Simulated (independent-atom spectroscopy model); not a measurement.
## Data sheet for Na₄IrO₄ from an independent-atom model

Density 4.909 g/cm³ (from a DFT-relaxed cell); formula mass 348 g/mol; mass fractions Na 26.4 %, Ir 55.2 %, O 18.4 %.

**Microprobe k-ratios.** Simulated microprobe data: single-scattering Monte Carlo (8000 tracks, Dirac elastic cross sections, Joy-Luo stopping), k-ratios against notional pure-element standards, absorption on the way out, no fluorescence or Coster-Kronig feeding. H to Be give no line. Absorption of lines under 1 keV comes from tables that are poor there, so their k-ratios are uncertain by tens of per cent; lines near an edge of the matrix are ill-defined too.

Beam 20 keV at normal incidence, take-off angle 40°.

| line | mass share (%) | k-ratio | k / mass fraction | escaping fraction | mean depth (nm) |
| --- | --- | --- | --- | --- | --- |
| Na Kα | 26.4 | 0.131 | 0.50 | 0.33 | 610 |
| Ir Mα | 55.2 | 0.445 | 0.81 | 0.63 | 590 |
| O Kα | 18.4 | 0.0713 | 0.39 | 0.17 | 630 |

**Electron backscattering and penetration.** Monte Carlo simulation with 6000 electron tracks, free-atom Dirac elastic cross sections and the Joy-Luo stopping power; no straggling, secondaries or channelling.

Beam tilt 30° from the normal.

```
beam (keV)  backscatter coefficient  mean exit energy / beam energy  depth holding 99 % of tracks (nm)  median deposition depth (nm)  radius holding 90 % of exits (nm)
         5                     0.33                            0.70                                210                            63                                110
        20                     0.36                            0.72                               1900                           550                               1100
        25                     0.37                            0.73                               2700                           800                               1500
```

Cost: of two timed runs behind this (inputs of 9 atoms), the shorter needed 0.77 s of wall time and the longer 1.2 s, on one thread of Intel Xeon at 2.6 GHz (Ice Lake). The hosts were shared, so the times are rough.
